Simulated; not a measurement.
H₃OF: what a change does to the field gradients

Base: a computed structure from the Materials Project (it need not be an observed phase), its atoms then relaxed with PBE in this cell.

```
CELL_PARAMETERS angstrom
5.89214 0.00000 0.00000
0.00000 4.17123 0.00000
0.00000 0.00000 6.10260
ATOMIC_POSITIONS crystal
H 0.80216 0.25000 0.54110
H 0.19784 0.75000 0.45890
H 0.30216 0.25000 0.95890
H 0.69784 0.75000 0.04110
H 0.10129 0.54582 0.24086
H 0.89871 0.04582 0.75914
H 0.60129 0.95418 0.25914
H 0.39871 0.45418 0.74086
H 0.60129 0.54582 0.25914
H 0.39871 0.04582 0.74086
H 0.10129 0.95418 0.24086
H 0.89871 0.45418 0.75914
O 0.57754 0.75000 0.16521
O 0.42246 0.25000 0.83479
O 0.07754 0.75000 0.33479
O 0.92246 0.25000 0.66521
F 0.63438 0.25000 0.37340
F 0.36562 0.75000 0.62660
F 0.13438 0.25000 0.12660
F 0.86562 0.75000 0.87340
```

Atom numbers follow the list; atoms alike are taken as one site, whose name carries the number of the first.

The numbers come from a DFT calculation (PBE, plane waves and PAW, scalar-relativistic, 420 eV cutoff, Γ-centred 4×5×4 k-points, Fermi–Dirac smearing 0.02 eV).

Gradients in 10²¹ V/m², for some of the sites:

```
site  atoms  V_zz base  η base  V_zz variant  η variant
  H2      2       1.84    0.18          1.88       0.18
  H3      3       1.84    0.18          4.65       0.06
  H4      4       1.84    0.18          1.85       0.17
  H5  5, 11       1.88    0.15          1.86       0.15
  H7   7, 9       1.88    0.15          1.88       0.15
  H8  8, 10       1.88    0.15          0.69       0.25
 O13     13     -11.63    0.03        -11.70       0.03
 O14     14     -11.63    0.03        -10.02       0.19
 O15     15     -11.63    0.03        -11.61       0.01
 O16     16     -11.63    0.03        -11.50       0.03
 F17     17      -6.73    0.06         -6.58       0.05
 F18     18      -6.73    0.06         -8.05       0.45
 F19     19      -6.73    0.06         -6.08       0.49
 F20     20      -6.73    0.06         -6.72       0.06
```

**Question.** Which change was made?
A. atom 14 (O) moved by 0.15 Å along (0.000, 0.000, 0.150) Å
B. equal xy, yz and zx engineering shear strains of -4 %, ions at fixed fractional positions
C. volume scaled by 0.98, ions at fixed fractional positions
D. volume scaled by 1.06, ions at fixed fractional positions

**Answer.** A. It leaves 16 symmetry-distinct sites where the base has 4, which no other option does. The largest change of V_zz is on H3, from 1.84 to 4.65. In per cent, |V_zz| changes by -63 to +153 on H, -14 to +1 on O, -10 to +20 on F (all sites that start above 0.5). Where |V_zz| stays above 0.1, η moves most on F19, from 0.06 to 0.49. The table leaves out 2 of the 16 sites, with |V_zz| up to 1.88; their tensors move by 0.01 at most along any direction. The statements above cover all sites.

For the variant: The atoms aren't relaxed after the move (largest force 7.2 eV/Å).

Cost: 5 timed runs behind this (inputs of 20 atoms) took 7.4 to 21 s of wall time each (median 12 s), on one thread of Intel Xeon 6975P-C (Granite Rapids). Launch command: `dft run input.yaml --threads 1 --pin off --max-ram 2560MiB --backend cpu --events-out ev --progress --plain --runs-dir out`. The hosts were shared, and the program was a development build.
